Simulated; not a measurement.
All numbers below come from DFT PBE+D3(BJ), scalar-relativistic, plane waves, PAW. All cells share a 420 eV cutoff and Γ-centred k meshes spaced at most about 0.3 Å⁻¹ (about 0.25 or finer for metals, 2π included). Spin is collinear.

Each guess is relaxed in cell and atoms at zero pressure, on a coarse mesh first where it starts far from rest and then on a converged one. The steps can't lower the symmetry of the start, but it can rise. Energies are static (0 K, no zero-point motion).

This guess for CrO2 (collinear spin from parallel moments) isn't its lowest structure:

```
Cr O
1.0
     2.89050    0.00000    0.00000
    -1.44525    2.50325    0.00000
     0.00000    0.00000    4.61725
Cr O
1 2
Direct
  0.00000 0.00000 0.00000
  0.33333 0.66667 0.74214
  0.66667 0.33333 0.25786
```

Q: Where does the relaxation end?

A: P-3m1 at 11.1 Å³/atom → P-3m1 (cadmium iodide type) at 10.8 Å³/atom. Conventional cell: a = 2.881 Å, c = 4.513 Å. Around Cr lie 6 O at 1.92 Å; O has 3 Cr at 1.92 Å.

```yaml
crystal:
  lattice:
    - [2.88053, 0.00000, 0.00000]
    - [-1.44026, 2.49461, 0.00000]
    - [0.00000, 0.00000, 4.51284]
  atoms:
    - { symbol: Cr, position: [0.00000, 0.00000, 0.00000] }
    - { symbol: O, position: [0.33333, 0.66667, 0.78919] }
    - { symbol: O, position: [0.66667, 0.33333, 0.21080] }
```

Q: How far does this end lie above the lowest form of CrO2 relaxed in the same way, and what is that form?

A: It lies 196 meV/atom above the lowest of the 3 forms computed, a structure that the Crystallography Open Database (COD) lists, of the rutile type. Space group P4_2/mnm (No. 136), tetragonal, a = 4.421 Å, c = 2.912 Å. Cr is surrounded by 6 O at 1.90–1.91 Å; O is surrounded by 3 Cr at 1.90–1.91 Å. That form has 9.5 Å³/atom and no gap on its mesh, nor has the guess's end. Counting O atoms around Cr (those within 1.25 times the shortest such distance or 1.15 times the sum of covalent radii), the guess's end and the lowest form both have Cr 6.

In such compounds of Cr a zero gap at this level may well be an artefact, since no Hubbard U is applied. Another magnetic order may lie lower. Some structure types and database cells were kept out of the candidates from the start, so a known form may be missing.
